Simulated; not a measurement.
Candidate structures of NaI

Theory: DFT, r2SCAN, all-electron LAPW, scalar-relativistic.

Each cell is taken as listed (from a database or a relaxation; residual pressures are under 0.6 GPa and forces under 0.08 eV/Å), on meshes of about 0.2 Å⁻¹ spacing; energies are extrapolated to zero smearing, with no zero-point or thermal terms. Other structures, the observed one among them, may be missing from this set and lie lower. No run is spin-polarised.

Spin–orbit coupling is left out, though it moves levels of the heavy atoms by tenths of an eV or more.

(1) Order the structures by energy per atom, lowest first, and give the differences.
A.
```cif
data_structure
_symmetry_space_group_name_H-M 'Fm-3m'
_symmetry_Int_Tables_number 225
_cell_length_a 6.4728
_cell_length_b 6.4728
_cell_length_c 6.4728
_cell_angle_alpha 90.000
_cell_angle_beta 90.000
_cell_angle_gamma 90.000
_cell_volume 271.19
loop_
_atom_site_label
_atom_site_type_symbol
_atom_site_symmetry_multiplicity
_atom_site_Wyckoff_symbol
_atom_site_fract_x
_atom_site_fract_y
_atom_site_fract_z
_atom_site_occupancy
Na1 Na 4 a 0.00000 0.00000 0.00000 1
I1 I 4 b 0.50000 0.00000 0.00000 1
```
(COD 9008681, reported; 7×7×7 mesh on the primitive cell, smearing 0.01 eV, P = -0.1 GPa)
B.
```
Na I
1.0
     0.00000    3.58138    3.58138
     3.58138    0.00000    3.58138
     3.58138    3.58138    0.00000
Na I
1 1
Direct
  0.00000 0.00000 0.00000
  0.25000 0.25000 0.25000
```
(zincblende type, relaxed by us; 10×10×10 mesh on the primitive cell, smearing 0.05 eV, P = -0.3 GPa)

## Answers

(1) A (0 meV/atom), B (85 meV/atom).

Cost: of two timed runs behind this (inputs of 2 atoms), the shorter needed 6.9 s of wall time and the longer 12 s, on one thread (processor not recorded). The program was a development build.
